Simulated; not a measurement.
## YS: strain energy, fitted

YS, Fm-3m, a = 5.526 Å. The structure is a COD entry; whether it is the stable form wasn't checked. The program: r2SCAN, PAW, 500 eV, Γ-centred 14×14×10 mesh on 4 atoms, Gaussian smearing 0.10 eV; no spin polarisation. Series: biaxial strain in the a-b plane, c and atoms relaxed; x is the strain in per cent. The axes a, b, c are those of the computed cell (3.908, 3.908, 5.526 Å), along [1 1 0], [-1 1 0], [0 0 1] of the cell named above. y is the free energy over the unstrained cell, V0 = 21.095 Å³/atom.

```
x (%) y (meV/atom)
 -4.5             ?
 -3.0         35.06
 -1.5          8.36
  0.0          0.00
  1.5          7.05
  3.0         27.21
  4.5         58.51
```

Task: Fit y = c2 x² + c3 x³ to the other rows, turn c2 into a modulus, and predict the missing energy.

Result: Least squares on the rows shown. y = 3.4811 x² − 0.13371 x³. In eV per unit strain² c2 is 34.81; M is the biaxial modulus (E = M V0 ε²): 34.81 × 160.2 / (21.095) = 264 GPa. The unstrained cell keeps some stress along the strain, worth a slope of -0.11 meV/atom per %, which the form leaves out. At x = -4.5 the fit asked for gives 82.68 meV/atom. The run gave 83.56 meV/atom, so the fit is 0.88 meV/atom too low, 1.1 % of the span of the series, against an rms of 0.29 meV/atom on the fitted rows. The row lies outside the fitted range. With a term in x⁴ added, a fit to the same known rows predicts 85.09 meV/atom, which misses by about as much or more on the other side: the known rows don't fix the higher terms.

Cost: 7 runs of about 28 core-minutes in all, on Arm Neoverse V1 (shared hosts).